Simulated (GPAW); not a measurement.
Runs of GPAW 26.7.0 on C. The structure is cubic, space group Fd-3m (No. 227). Conventional cell: a = 3.567 Å, b = 3.567 Å, c = 3.567 Å, α = 90.00°, β = 90.00°, γ = 90.00°. C (site symmetry -43m) has 4 C at 1.54 Å as nearest neighbours. This isn't the form of C at room conditions, which is graphite.

```tsv
task	level	potentials or basis	cell	k mesh	cutoff (eV)	maxiter	band path	band points	eigensolver	optimizer	grid spacing	gap on the mesh (eV)	pressure (GPa)	V0 of scaled cells (Å³/atom)	B0 (GPa)
band structure	LDA	PAW data sets generated in the run's folder for this functional, pw	as given	10 × 10 × 10	800	150	GXWKGLUWLK,UX	60	-	-	-	4.13	-13.5	-	-
equation of state	PW91+D4	PAW data sets generated in the run's folder for this functional, pw	as given	10 × 10 × 10	800	150	-	-	-	-	-	-	-	5.64	442
single point	PBEint	PAW data sets generated in the run's folder for this functional, lcao:dzp	as given	13 × 13 × 13	-	150	-	-	-	-	0.18 Å	4.08	-	-	-
band structure	PBE	GPAW PAW data sets (gpaw-data 1.2.1), fd	as given	10 × 10 × 10	-	150	GXWKGLUWLK,UX	60	-	-	0.2 Å	4.18	-	-	-
band structure	mBEEF	GPAW PAW data sets (gpaw-data 1.2.1), pw	as given	10 × 10 × 10	800	150	GXWKGLUWLK,UX	80	-	-	-	4.55	-6.7	-	-
band structure	r2SCAN	GPAW PAW data sets (gpaw-data 1.2.1), pw	as given	13 × 13 × 13	800	150	GXWKGLUWLK,UX	80	-	-	-	4.36	-3.1	-	-
equation of state	PBEsol+D3	PAW data sets generated in the run's folder for this functional, pw	as given	10 × 10 × 10	800	150	-	-	-	-	-	-	-	5.59	(b)
equation of state	vdW-DF	GPAW PAW data sets (gpaw-data 1.2.1), pw	as given	10 × 10 × 10	800	150	-	-	-	-	-	-	-	5.83	410
band structure	rSCAN	GPAW PAW data sets (gpaw-data 1.2.1), pw	as given	10 × 10 × 10	800	150	GXWKGLUWLK,UX	100	-	-	-	4.41	-5.2	-	-
band structure	RPBE	the program's PAW data sets (release 1.2.1) made for this functional, pw	as given	10 × 10 × 10	800	150	GXWKGLUWLK,UX	60	-	-	-	4.17	(a)	-	-
relaxation of cell and atoms	BLYP	PAW data sets generated in the run's folder for this functional, pw	relaxed	13 × 13 × 13	800	150	-	-	davidson	BFGS	-	4.40	0.1	-	-
```

Alike in all rows: no spin polarisation; smearing fermi-dirac 0.05 eV.

Task: Estimate the missing entries.

Result: (a) 7.6; (b) 452.

Caveats: the PAW data sets were made with another functional, which shifts forces and pressure a little (some runs); an odd mesh through Γ misses points on the zone boundary, where band edges often lie (some runs); the basis of atomic orbitals isn't converged, which shifts pressures, moduli and gaps (some runs); the real-space grid changes only in steps as the cell moves (some runs).

Not every run made on this cell is shown here.

Cost: 11 timed runs behind this (inputs of 2 atoms) took 12 s to 2.1 min of wall time each (median 34 s), on one thread of various Arm Neoverse and Intel Xeon processors. Of these: RPBE band structure, 12 s; PBE band structure, 14 s; mBEEF band structure, 32 s; rSCAN band structure, 44 s; vdW-DF equation of state, 50 s; PBEint single point, 2.1 min. Each time covers all that its run computed. The hosts were shared with other jobs, which can slow a run.
